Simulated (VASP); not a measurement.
Crystal: K.

```
K
1.0
    10.07961    0.00000    0.00000
     0.00000   10.07961    0.00000
     0.00000    0.00000    4.32460
K
1
Direct
  0.00000 0.00000 0.00000
```

This isn't the form of K at room conditions, which is bcc.

* Program: VASP 6.6.1
* Task: single point
* Functional: PBE
* Potentials or basis: VASP PAW PBE potentials, release 64 (K_sv)
* Cutoff: 520 eV
* k mesh: 3 × 3 × 6
* Occupations: fermi-dirac, width 0.05 eV
* Spin: no spin polarisation

On this cell: pressure 0.0 GPa; band gap on the k mesh none (metal or under the smearing width).

The same run follows on a disturbed copy (cell strained at random at fixed volume):

```
K
1.0
    10.28796    0.03616   -0.03631
     0.03616    9.82719   -0.07010
    -0.01558   -0.03008    4.34617
K
1
Direct
  0.00350 0.00029 0.00181
```

Problem. What does the disturbed cell give?

Solution. The energy (extrapolated to zero smearing) moves by +0.9 meV/atom; pressure 0.0 GPa; band gap on the k mesh none (metal or under the smearing width).

Of two timed runs behind this (PBE single point), the shorter took 1.7 min of wall time and the longer 3 min, on one MPI rank of Intel Xeon Platinum 8175M (Skylake/Cascade Lake). Launch command: `mpirun -np 1 vasp_std > vasp.out`. The hosts were shared with other jobs.
